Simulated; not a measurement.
**La₄Pb₃: ¹³⁹La nuclear quadrupole resonance**

Cell: a Materials Project structure (computed, not necessarily an observed phase).

Space group I-43d (No. 220); a = 9.9259 Å.

| site | Wyckoff | site symmetry | x | y | z |
| --- | --- | --- | --- | --- | --- |
| La | 16c | .3. | 0.1814 | 0.8186 | 0.3186 |
| Pb | 12b | -4.. | 0.5000 | 0.2500 | 0.1250 |

One atom of each set is listed; the run and its k-mesh use a cell of 14 atoms with edges of 8.60, 8.60, 8.60 Å.

All values are calculated (DFT, PBE, plane waves and PAW, scalar-relativistic, 420 eV cutoff, Γ-centred 5×5×5 k-points, Fermi–Dirac smearing 0.05 eV), not measured.

¹³⁹La: I = 7/2, Q = 206.0 mb (year-2017 value). Static lattice, zero field.

Question: Predict the zero-field ¹³⁹La lines of each site.

Answer: For I = 7/2 and η = 0 the lines are |C_Q|/14 times 1, 2 and 3; η shifts the lowest up most.

| site | atoms | V_zz (10²¹ V/m²) | C_Q (MHz) | η | line frequencies (MHz) |
| --- | --- | --- | --- | --- | --- |
| La | 8 | -4.48 | -22.3 | 0.00 | 1.59, 3.19, 4.78 |

An axis of threefold or higher order runs through La, so V_zz lies along it and η is zero.

The run finds no gap above 0.1 eV (a metal, or nearly one), so the gradients can move by 10 % or more with the k-mesh. Without spin–orbit coupling the gradients at and beside Pb can be off by some per cent, at some sites by more.

The run behind this (14 atoms in its input) took 1.8 min of wall time on one thread of Arm Neoverse V1. The command was `dft run input.yaml --threads 1 --pin off --max-ram 2560MiB --backend cpu --events-out ev --progress --plain --runs-dir out`. The host was shared, so the time is rough. The program was a development build.
